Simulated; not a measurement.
## YbSi2 under changes of volume

One of the cells (16.823 Å³/atom); the others are scaled copies at fixed shape and fractional positions:

```xyz
3
Lattice="3.7710 0.0000 0.0000 -1.8855 3.2658 0.0000 0.0000 0.0000 4.0980" Properties=species:S:1:pos:R:3 pbc="T T T"
Yb    0.0000    0.0000    0.0000
Si    1.8855    1.0886    2.0490
Si    0.0000    2.1772    2.0490
```

| Item | Value |
| --- | --- |
| Program | unnamed code |
| Functional | LDA |
| Potentials or basis | built-in PAW |
| Cutoff | 420 eV (not typed: the program's choice for these potentials) |
| k mesh | 8 × 8 × 7 |
| Occupations | fermi-dirac, width 0.05 eV |
| Spin | collinear spin, ferromagnetic start |
| Starting moments | [1.0, 0.0, 0.0] μB |

| volume (Å³/atom) | energy over the lowest point (meV/atom) | pressure (GPa) |
| --- | --- | --- |
| 15.813 | 105.14 | 17.1 |
| 16.150 | 72.84 | 13.8 |
| 16.486 | ? | ? |
| 16.823 | 27.75 | 8.0 |
| 17.159 | 13.72 | 5.5 |
| 17.496 | 4.62 | 3.3 |
| 17.832 | 0.00 | 1.3 |

Problem. What does the run at 16.486 Å³/atom give?

Solution. Energy over the lowest point 47.27 meV/atom; pressure 10.7 GPa.

Worked out: A Birch-Murnaghan fit of order 3 (a polynomial in V^(-2/3)) to the other rows has its minimum at 18.05 Å³/atom, just outside them, with B0 = V·E''(V) = 97 GPa and B' = 4.2 at fixed shape and positions, which overstates the stiffness. It gives 47.30 meV/atom at 16.486 Å³/atom, against the run's 47.27, and -dE/dV = 10.7 GPa, against 10.7.

Energies are extrapolated to zero smearing.

Caveats: without U or exact exchange the f levels are misplaced, which can shift volumes; the PAW data sets come from PBE, with cores solved anew for the run's functional, which leaves a small shift of forces and pressure; the starting moments weren't kept.

Timing: 7 timed runs behind this (LDA single point; inputs of 3 atoms) took 4.7 to 6.8 s of wall time each (median 6.2 s), on 2 threads of Arm Neoverse V1. Launch command: `dft run input.yaml --threads 2 --pin off --max-ram 5632MiB --backend cpu --events-out ev --progress --plain --runs-dir out`. The hosts were shared, so the times are rough. The program was a development build.
